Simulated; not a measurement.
Something may be wrong with this calculation of HfRu.

File input.yaml:

```yaml
crystal:
  lattice:
    - [3.233, 0.0, 0.0]
    - [0.0, 3.233, 0.0]
    - [0.0, 0.0, 3.233]
  atoms:
    - { symbol: Hf, position: [0.0, 0.0, 0.0] }
    - { symbol: Ru, position: [0.5, 0.5, 0.5] }
hamiltonian:
  xc: pbesol
  pseudopotentials: { kind: paw }
kpoints:
  mp_grid: { grid: [8, 8, 8] }
scf:
  occupations: { method: fixed }
  max_iter: 60
output:
  forces: true
  stress: true
  eigenvalues: true
relax:
  f_tol: 0.01
  max_steps: 40
  cell: { stress_tol: 0.05 }
```

Potentials or basis: built-in PAW.

Command:

```bash
$ dft run input.yaml --threads 2 --pin off --max-ram 5632MiB --backend cpu --events-out ev --progress --plain --runs-dir out
```

Output:

```text
Warning: RAYON_NUM_THREADS=2 ignored (pool sized by the plan → 2); use --threads N
The last accepted step is kept in <dir> (removed where the run ends without a failure and the disk answers)
Engine: dft, aarch64-unknown-linux-gnu
Pseudopotentials: kind: paw
Pseudopotential: Hf, paw, valence charge 26, recommended cutoff 420 eV (normal), Hf.paw
Pseudopotential: Ru, paw, valence charge 16, recommended cutoff 420 eV (normal), Ru.paw
Functional definition: PBEsol
  exchange = pbesol_x
  correlation = pbesol_c
Crystal: 2 atoms, lattice volume = 33.792 Å³
Basis set: ecut = 420 eV, 691 PW (Γ), exchange–correlation on 48×48×48 points (8 copies of the dense FFT grid, shifted against one another)
Bands: 26, of which v1, the nominal top of the filled ones, is band 21 counted from 1 (20 counted from 0)
Symmetry: 48 space group operations
Space group: Pm-3m (ITA 221), of the structure as read, at distance tolerance 3.2e-5 Å
k-points: 35 of 512
Non-local potential: Hf, projectors of the file, l = 0: 3, l = 1: 2, l = 2: 2, l = 3: 3
Non-local potential: Ru, projectors of the file, l = 0: 3, l = 1: 2, l = 2: 2, l = 3: 1
PAW form: soft (Blöchl's): semilocal exchange-correlation on the pseudo side does not see the compensation charge
[... 83 lines left out ...]
  E_vxc        = -506.492669  (∫ρ·V_xc dr)
  E_paw        = -10208.451485  (= ΣΔE_a)
  E_vpaw       = 1193.251472  (= ΣTr[D̂ρ^β])
  E_aug_tail   = -0.000190  (compensation charges beyond the density's cutoff)
  E_ewald      = -7409.561343
  E_core_change = 1.504388  (= ΣΔE_core)
  E_smearing   = -0.000000  (= −TS)
  E_closure    = -0.000000  (closes the sum)
  Σ components = -21415.961671   (vs F -21415.961671, Δ=0.00e0)
--- Forces (eV/Å), atoms counted from 1 ---
  atom   1  Hf     0.00000000    -0.00000000     0.00000000
  atom   2  Ru     0.00000000    -0.00000000     0.00000000
  max |Σ_I F_I| component: 7.89e-30 eV/Å
--- Stress (GPa, compression-positive) ---
        0.006970      -0.000000      -0.000000
       -0.000000       0.006970      -0.000000
       -0.000000      -0.000000       0.006970
  P = ⅓ Tr σ = 0.0070 GPa (0.070 kbar)
[... 5 lines left out ...]
--- Relaxed structure (4 steps of the walk, 3 accepted, 1 SCFs on fresh bases) ---
  F+E_penalty+E_count = -21415.96167150 eV   max|allowed force component| = 3.418e-30 eV/Å   (the final SCF, on the basis selected at the relaxed cell)
  cell:  # Å, volume = 33.3189 Å³
    - [3.2178330301725464, -3.851859888774472e-34, 1.925929944387236e-34]
    - [-4.172848212839011e-34, 3.2178330301725464, 0.0]
    - [1.925929944387236e-34, 0.0, 3.2178330301725464]
  atoms:
    - { symbol: Hf, position: [-1.4052806572233585e-46, 1.8059831739416654e-47, -1.5802352771989573e-47] }
    - { symbol: Ru, position: [0.5, 0.5, 0.5] }
```

**Question.** What happened, and what is wrong with the input?

**Answer.** Self-consistency was reached. The input holds a flaw that was put in on purpose: fixed occupations whatever the gap (scf.occupations = method fixed). The program doesn't stop on it, so the numbers can't be trusted though the run ends normally.

A sound run on the same cell differs in these lines of the main input:
```diff
@@ -15,2 +15 @@
-  occupations: { method: fixed }
-  max_iter: 60
+  occupations: { method: fermi_dirac, width: 0.05 }
```

Timing: of two timed runs behind this (PBEsol cell relaxation; inputs of 2 atoms), the shorter took 4.7 s of wall time and the longer 4.9 s, on 2 threads of Arm Neoverse V2. The hosts were shared, so the times are rough. The program was a development build.
